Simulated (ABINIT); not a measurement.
# ZrPbO3 in ABINIT: the effect of functional

Crystal: ZrPbO3.

```
CELL_PARAMETERS angstrom
4.20893 0.00000 0.00000
0.00000 4.20893 0.00000
0.00000 0.00000 4.20893
ATOMIC_POSITIONS crystal
Pb 0.50000 0.50000 0.50000
Zr 0.00000 0.00000 0.00000
O 0.00000 0.50000 0.00000
O 0.00000 0.00000 0.50000
O 0.50000 0.00000 0.00000
```

The cell is a database's computed one.

Alike in all runs:

```yaml
Program: ABINIT 10.8.3 (patched build)
Task: band structure
k_mesh: 6 × 6 × 6
Occupations: fermi-dirac, width 0.05 eV
Spin: no spin polarisation
```

```tsv
functional	potentials or basis	cutoff	gap on the mesh (eV)	pressure (GPa)
LDA	JTH PAW LDA v2.0	626 eV	2.16	-11.5
PBEsol	JTH PAW PBE v2.0	626 eV	?	?
r2SCAN	JTH PAW PBE v2.0	762 eV	2.74	-6.3
```

What does the run with functional PBEsol give?

gap on the mesh 2.18 eV; pressure -7.7 GPa.

Caveats: spin-orbit coupling is left out, which as a rule narrows the gap of such compounds by several tenths of an eV; the PAW data sets were made with another functional, which shifts forces and pressure a little (some runs).

Wall-clock times with 5 atoms in the input: LDA band structure, 3.4 min; PBEsol band structure, 4.9 min; r2SCAN band structure, 18 min. They ran on one thread of AMD EPYC 7R43 (Zen 3). Launch command: `abinit run.abi > log 2>&1`. This isn't a like-for-like benchmark. The hosts were shared with other jobs.
